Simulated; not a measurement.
Ca2AsI (R-3m): volume and gaps against pressure

```xyz
4
Lattice="2.1641 1.2494 7.3454 -2.1641 1.2494 7.3454 0.0000 -2.4988 7.3454" Properties=species:S:1:pos:R:3 pbc="T T T"
Ca    0.0000    0.0000    5.1107
Ca    0.0000    0.0000   16.9255
As    0.0000    0.0000   11.0181
I     0.0000    0.0000    0.0000
```

This is the zero-pressure cell under PBEsol. Cell and atoms are relaxed by PAW (default files of the program, cutoff 420 eV, stress met within about 0.05 GPa) at each pressure, in this structure whether or not another phase would take over; P is the pressure reached, less that of this cell. Levels come from PBEsol, all-electron LAPW, scalar-relativistic; k mesh 6×6×6, fixed occupations, basis error target 0.5 meV/atom. Conduction levels are in eV over the valence top (at Γ), at fixed fractional wave vectors. Zone-centre phonons come from finite displacements by PAW, without the LO-TO term.

```csv
P (GPa),V/V₀,c/a,F (oblique),L (oblique),T ∥ z,Eu TO (cm⁻¹),A1g (cm⁻¹)
-2.00,1.0716,5.1460,1.564,2.143,2.457,45.4,218.2
0.00,1.0000,5.0914,1.366,2.104,2.349,62.1,231.2
2.00,?,?,?,?,?,?,?
4.00,0.9080,5.0117,1.040,2.044,2.217,86.0,251.2
7.00,0.8603,4.9737,0.837,2.002,2.156,99.7,263.6
9.99,0.8228,4.9410,0.659,1.964,2.111,111.5,274.4
15.02,0.7737,4.9013,0.402,1.904,2.063,127.8,290.5
```

Task: Fit the third-order Birch-Murnaghan equation to the rows shown.

Result: With f = [(V₀/V)^(2/3) − 1]/2, the normalised pressure F = P/[3f(1 + 2f)^(5/2)] is 33.2 GPa at f = -0.0225, 34.2 GPa at f = 0.0332, 34.4 GPa at f = 0.0527, 34.7 GPa at f = 0.0694, 35.0 GPa at f = 0.0933. The line F = B₀[1 + (3/2)(B′ − 4)f] gives B₀ = 33.6 GPa and B′ = 4.3.

Task: What are the volume deformation potentials and pressure coefficients of these levels at zero pressure?

Result: 

```csv
level,dE/dlnV (eV),dE/dP = −(dE/dlnV)/B₀ (meV/GPa),mean slope up to 4.0 GPa (meV/GPa)
F (oblique),3.10,-92.2,-81.3
L (oblique),0.58,-17.2,-14.9
T ∥ z,1.49,-44.3,-32.9
```

dE/dlnV is the slope of a cubic fit in ln V at V₀. The last column is read from two rows and shows how the slope bends with pressure. A level that another band crosses inside the range is left out of the tables.

Task: What mode Grüneisen parameters follow?

Result: γ = −d ln ω/d ln V at V₀ from a quadratic fit in ln V: Eu 3.93, A1g 0.85.

Task: What belongs in the row at 2.00 GPa?

Result: The fits give V/V₀ = 0.9482 and F (oblique) = 1.193 eV. Computed: V/V₀ = 0.9484, c/a = 5.0479, F (oblique) = 1.194, L (oblique) = 2.072, T ∥ z = 2.274, Eu TO (cm⁻¹) = 75.0, A1g (cm⁻¹) = 241.9.

Known limits: no other phase was computed; many crystals of this kind change structure within this range, and rows or crossings beyond such a change describe a metastable lattice; no spin-orbit coupling on heavy atoms; the frozen-core PAW files of the relaxations were fitted under PBE, their cores solved anew for this functional; semilocal gaps are low, and the spacing of valleys can be off by tenths of an eV; levels are read at fixed fractional k, so an edge that moves off these points is missed.

Cost: 21 timed runs behind this needed 32 s to 2.1 min of wall time each (median 40 s), on one thread of Arm Neoverse V2. For example: PBEsol relaxation (7 runs, 4 atoms), 32 s to 2.1 min each; PBEsol phonon run (7 runs), 53 to 85 s each. Launch command: `dft run input.yaml --threads 1 --pin off --max-ram 3072MiB --backend cpu --events-out ev --progress --plain --runs-dir out`. This isn't a like-for-like benchmark. The hosts were shared with other jobs. The program was a development build.
